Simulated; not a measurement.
Crystal: BiO.

```
Bi O
1.0
     1.99990    1.15464    3.12233
    -1.99990    1.15464    3.12233
     0.00000   -2.30928    3.12233
Bi O
1 1
Direct
  0.00727 0.00727 0.00727
  0.26773 0.26773 0.26773
```

The cell comes from a database or a generator and needn't be the stable form of this composition.

Base run:

- Program: an electronic-structure code
- Functional: PBE
- Potentials or basis: all-electron LAPW, scalar-relativistic
- Cutoff: 295 eV
- Density cutoff: 1181 eV
- Basis error allowed: 0.001 eV/atom
- k mesh: 8 × 8 × 8
- Occupations: fermi-dirac, width 0.05 eV
- Spin: no spin polarisation

Its results: band gap on the k mesh none (metal or under the smearing width); pressure 0.4 GPa; largest force 0.014 eV/Å.

After a change of settings the same cell gave: band gap on the k mesh none (metal or under the smearing width); pressure -2.9 GPa; largest force 0.035 eV/Å. Which change was it?
A. occupations from fermi-dirac, width 0.05 eV to gaussian, width 0.02 eV
B. potentials or basis from all-electron LAPW, scalar-relativistic to all-electron PAW datasets made for the crystal
C. functional from PBE to PBEsol
D. functional from PBE to LDA

C.

PBEsol binds more tightly than PBE, so the same cell stands under less pressure.

Caveats: spin-orbit coupling is left out, which moves the levels of the heavy elements; an odd number of electrons without spin polarisation forces a metal; a magnetic or distorted state may lie lower.

Not every run made on this cell is shown here.

Run times: 8 timed runs behind this (inputs of 2 atoms) took 17 s to 3 min of wall time each (median 58 s), on one thread of various Arm Neoverse and Intel Xeon processors. For example: PBE single point (3 runs), 56 s to 1.7 min each; PBEsol band structure, 2.8 min; LDA band structure, 3 min. This isn't a like-for-like benchmark. The hosts were shared, so the times are rough. The program was a development build.
